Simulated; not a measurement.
Input deck for the program, then the block of the output on the nuclei.

The start is an entry of the Crystallography Open Database (COD).

```yaml
crystal:
  lattice:
    - [6.0804, 0.0, 0.0]
    - [0.0, 6.0804, 0.0]
    - [0.0, 0.0, 8.3988]
  atoms:
    - { symbol: Li, position: [0.2254, 0.0, 0.25] }
    - { symbol: Li, position: [0.0, 0.2254, 0.0] }
    - { symbol: Li, position: [0.7746, 0.0, 0.75] }
    - { symbol: Li, position: [0.0, 0.7746, 0.5] }
    - { symbol: Nb, position: [0.5, 0.2156, 0.0] }
    - { symbol: Nb, position: [0.7844, 0.5, 0.75] }
    - { symbol: Nb, position: [0.5, 0.7844, 0.5] }
    - { symbol: Nb, position: [0.2156, 0.5, 0.25] }
    - { symbol: Zn, position: [0.2619, 0.2619, 0.625] }
    - { symbol: Zn, position: [0.7381, 0.2619, 0.375] }
    - { symbol: Zn, position: [0.7381, 0.7381, 0.125] }
    - { symbol: Zn, position: [0.2619, 0.7381, 0.875] }
    - { symbol: O, position: [0.2637, 0.0186, 0.9951] }
    - { symbol: O, position: [0.9814, 0.2637, 0.7451] }
    - { symbol: O, position: [0.7363, 0.9814, 0.4951] }
    - { symbol: O, position: [0.0186, 0.7363, 0.2451] }
    - { symbol: O, position: [0.2637, 0.9814, 0.5049] }
    - { symbol: O, position: [0.9814, 0.7363, 0.7549] }
    - { symbol: O, position: [0.7363, 0.0186, 0.0049] }
    - { symbol: O, position: [0.0186, 0.2637, 0.2549] }
    - { symbol: O, position: [0.2679, 0.4794, 0.0172] }
    - { symbol: O, position: [0.5206, 0.2679, 0.7672] }
    - { symbol: O, position: [0.7321, 0.5206, 0.5172] }
    - { symbol: O, position: [0.4794, 0.7321, 0.2672] }
    - { symbol: O, position: [0.2679, 0.5206, 0.4828] }
    - { symbol: O, position: [0.5206, 0.7321, 0.7328] }
    - { symbol: O, position: [0.7321, 0.4794, 0.9828] }
    - { symbol: O, position: [0.4794, 0.2679, 0.2328] }
kpoints:
  mp_grid: { grid: [4, 4, 3] }
scf:
  occupations: { method: fermi_dirac, width: 0.02 }
hamiltonian:
  xc: pbe
  pseudopotentials: { kind: paw }
output:
  forces: true
  stress: true
  populations: true
  efg:
    quadrupole_moments_barn: { Li: -0.0401, Nb: -0.32, Zn: 0.122, O: -0.02558 }
    contact_densities: true
  write_density: true
  write_potential: true
  elf: true
  volumetric_format: npy
relax:
  f_tol: 0.02
  max_steps: 60
```

```sh
dft run input.yaml --threads 1 --pin off --max-ram 3072MiB --backend cpu --events-out ev --progress --plain --runs-dir out
```

The run relaxes the ions first, and the block belongs to the relaxed positions.

Of the output, the block on the nuclei alone is shown; the set-up, the SCF iterations, energies, forces and stress are cut. One atom of each set with nearly equal values is shown.

```
--- PAW observables at the nuclei: V_zz in 10²¹ V/m², potentials from the cell's mean, atoms counted from 1 ---
  atom   1  Li V_zz =    +0.055777   η = 0.7520   by run symmetry: allowed   C_q = -0.0541 MHz
            electrostatic potential = -172.338823 V   contact ρ = 94.445393 e/Å³
  atom   5  Nb V_zz =    +2.770016   η = 0.9859   by run symmetry: allowed   C_q = -21.4332 MHz
            electrostatic potential = -6133.089344 V   contact ρ = 540935.486051 e/Å³
  atom   9  Zn V_zz =    +0.687237   η = 0.6221   by run symmetry: allowed   C_q = +2.0273 MHz
            electrostatic potential = -3944.440609 V   contact ρ = 166587.941984 e/Å³
  atom  13  O  V_zz =    +4.201310   η = 0.5165   by run symmetry: allowed   C_q = -2.5986 MHz
            electrostatic potential = -623.993213 V   contact ρ = 2157.368230 e/Å³
  atom  21  O  V_zz =    +4.095249   η = 0.2709   by run symmetry: allowed   C_q = -2.5330 MHz
            electrostatic potential = -623.935693 V   contact ρ = 2156.908782 e/Å³
```

The relaxation (5 steps) took 2.6 min of wall time (2.6 min of CPU time) and 1.1 GiB at its peak, on 1 thread of Intel Xeon 6975P-C (Granite Rapids) (x86_64; 32 cores open to the job, memory cap 3.0 GiB, no GPU), a shared host with a load of 0.7 a core.

Without spin–orbit coupling (the program notes it for Nb) the gradients can shift by some per cent, and by up to a factor of two, as the program warns. With these PAW files V_zz is typically within 2 to 3 % of all-electron values, but misses above 10 % occur on Li.
